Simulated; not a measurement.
Crystal: TaC.

```
Ta C
1.0
     0.00000    2.22300    2.22300
     2.22300    0.00000    2.22300
     2.22300    2.22300    0.00000
Ta C
1 1
Direct
  0.00000 0.00000 0.00000
  0.50000 0.50000 0.50000
```

```yaml
Program: an electronic-structure code
Task: relaxation of cell and atoms
Functional: revPBE
Potentials_or_basis: built-in PAW
Cutoff: "420 eV (not typed: the program's choice for these potentials)"
k_mesh: 10 × 10 × 10
Occupations: fermi-dirac, width 0.05 eV
Spin: no spin polarisation
```

At the start: volume 10.99 Å³/atom.

**Question.** Where does the relaxation end?

**Answer.** It ends after 7 steps and the volume is 11.31 Å³/atom (+3.0 %); space group Fm-3m (No. 225, to 0.05 Å).

Step by step:
```
step  energy change (eV)  largest force (eV/Å)  volume (Å³)
   1              0.0000                0.0000        21.97
   2             -0.0119                0.0000        22.97
   3             -0.0179                0.0000        22.63
   4             -0.0180                0.0000        22.61
   5             -0.0193                0.0000        22.61
   6             -0.0193                0.0000        22.62
   7             -0.0193                0.0000        22.62
```

Final structure:
```xyz
2
Lattice="0.0000 2.2447 2.2447 2.2447 0.0000 2.2447 2.2447 2.2447 0.0000" Properties=species:S:1:pos:R:3 pbc="T T T"
Ta    0.0000    0.0000    0.0000
C     2.2447    2.2447    2.2447
```

Caveat: the plane-wave basis is chosen anew once the cell has moved, so the energies of steps on either side of that aren't comparable; the PAW data sets come from PBE, with cores solved anew for the run's functional, which leaves a small shift of forces and pressure.

The revPBE cell relaxation behind this (2 atoms in its input) took 4.2 s of wall time on 2 threads of Arm Neoverse V1, with a peak memory of 0.29 GiB. Command: `dft run input.yaml --threads 2 --pin off --max-ram 5632MiB --backend cpu --events-out ev --progress --plain --runs-dir out`. The host was shared, and the program was a development build.
